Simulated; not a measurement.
# Na3PS4: levels and charges under dearer methods

A database entry relaxed whole under r2SCAN at zero pressure (P-42_1c, No. 114):

```yaml
crystal:
  lattice:
    - [6.92878, 0.00000, 0.00000]
    - [0.00000, 6.92878, 0.00000]
    - [0.00000, 0.00000, 7.10855]
  atoms:
    - { symbol: Na, position: [0.00000, 0.50000, 0.41583] }
    - { symbol: Na, position: [0.50000, 0.00000, 0.58417] }
    - { symbol: Na, position: [0.50000, 0.00000, 0.08417] }
    - { symbol: Na, position: [0.00000, 0.50000, 0.91583] }
    - { symbol: Na, position: [0.00000, 0.00000, 0.00000] }
    - { symbol: Na, position: [0.50000, 0.50000, 0.50000] }
    - { symbol: P, position: [0.00000, 0.00000, 0.50000] }
    - { symbol: P, position: [0.50000, 0.50000, 0.00000] }
    - { symbol: S, position: [0.30857, 0.34905, 0.16514] }
    - { symbol: S, position: [0.34905, 0.69143, 0.83486] }
    - { symbol: S, position: [0.69143, 0.65095, 0.16514] }
    - { symbol: S, position: [0.65095, 0.30857, 0.83486] }
    - { symbol: S, position: [0.80857, 0.15095, 0.33486] }
    - { symbol: S, position: [0.84905, 0.80857, 0.66514] }
    - { symbol: S, position: [0.19143, 0.84905, 0.33486] }
    - { symbol: S, position: [0.15095, 0.19143, 0.66514] }
```

Its volume is 21.33 Å³ an atom, -0.5 % against the entry's 21.44, a measured cell (2017, 300 K).

Single points on this cell with plane-wave PAW DFT (r2SCAN 500 eV, hybrids 420 eV; fermi-dirac occupations of width 0.020 eV; no moments): r2SCAN on a 4×4×4 Γ-centred mesh; HSE06 on a 4×4×2 Γ-centred mesh; PBE0 on a 4×4×2 Γ-centred mesh.

Problem. What does each level give for gap and charges?

Solution. The runs give:

```
 level  gap (eV), or kind  pressure (GPa)  Bader charge of Na (e)  Bader charge of P (e)  Bader charge of S (e)
r2SCAN               2.68             0.0                   +0.87                  +1.48                  -1.02
 HSE06               3.38             0.0                   +0.86                  +1.44                  -1.01
  PBE0               4.11            -0.1                   +0.87                  +1.44                  -1.01
```

Under r2SCAN the gap is 2.68 eV, over mesh and band path. HSE06 moves it by +0.70 eV and PBE0 by +1.43 eV; PBE0 keeps its exact exchange at long range, which widens the gap over HSE06's by 0.73 eV on their common mesh. The charge on P goes from +1.48 to +1.44 e under HSE06.

Caveats: the relaxation kept the start's symmetry; HSE06 is read on its mesh and at the zone's corners, PBE0 on its mesh alone; hybrid pressures are good to a few tenths of a GPa; pressure is positive in compression.

Run times: 4 timed runs behind this (inputs of 16 atoms) needed 67 s to 4.1 min of wall time each, on 6 threads of Intel Xeon Platinum 8488C (Sapphire Rapids). Launch command: `dft run input.yaml --threads 6 --pin off --max-ram 14336MiB --backend cpu --events-out ev --progress --plain --runs-dir out`. The hosts were shared, and the program was a development build.
